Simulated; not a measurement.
The system is AlIr.

```
CELL_PARAMETERS angstrom
2.99455 0.00000 0.00000
0.00000 2.99455 0.00000
0.00000 0.00000 2.99455
ATOMIC_POSITIONS crystal
Ir 0.50000 0.50000 0.50000
Al 0.00000 0.00000 0.00000
```

The cell comes from a database or a generator and needn't be the stable form of this composition.

Base run:

| Item | Value |
| --- | --- |
| Program | unnamed code |
| Functional | r2SCANh |
| Potentials or basis | built-in PAW |
| Cutoff | 500 eV |
| Density cutoff | 2000 eV |
| k mesh | 5 × 5 × 5 |
| Occupations | fermi-dirac, width 0.05 eV |
| Spin | no spin polarisation |

Its results: band gap on the k mesh 1.65 eV, indirect (least direct gap 2.77 eV).

Task: After a change of settings the same cell gave: band gap on the k mesh 2.29 eV, indirect (least direct gap 3.88 eV). Which change was it?
A. functional from r2SCANh to LDA; cutoff from 500 eV to 420 eV; density cutoff from 2000 eV to 1680 eV; k mesh from 5 × 5 × 5 to 9 × 9 × 9
B. functional from r2SCANh to r2SCAN; k mesh from 5 × 5 × 5 to 7 × 7 × 7
C. functional from r2SCANh to r2SCAN0
D. functional from r2SCANh to PBEsol; cutoff from 500 eV to 420 eV; density cutoff from 2000 eV to 1680 eV; k mesh from 5 × 5 × 5 to 9 × 9 × 9

Result: C.

Caveats: odd divisions of the mesh miss points on the zone boundary, where band edges often lie, so the gap on the mesh can be too wide; spin-orbit coupling is left out, which moves the levels of the heavy elements.

Not every run made on this cell is shown here.

Wall-clock times with 2 atoms in the input: PBEsol band structure, 1.1 s; r2SCAN band structure, 1.8 s; LDA band structure, 1.9 s; r2SCANh single point, 10 s; r2SCAN0 single point, 11 s. They ran on 2 threads of various Arm Neoverse and Intel Xeon processors. Each time covers all that its run computed. The hosts were shared, and the program was a development build.
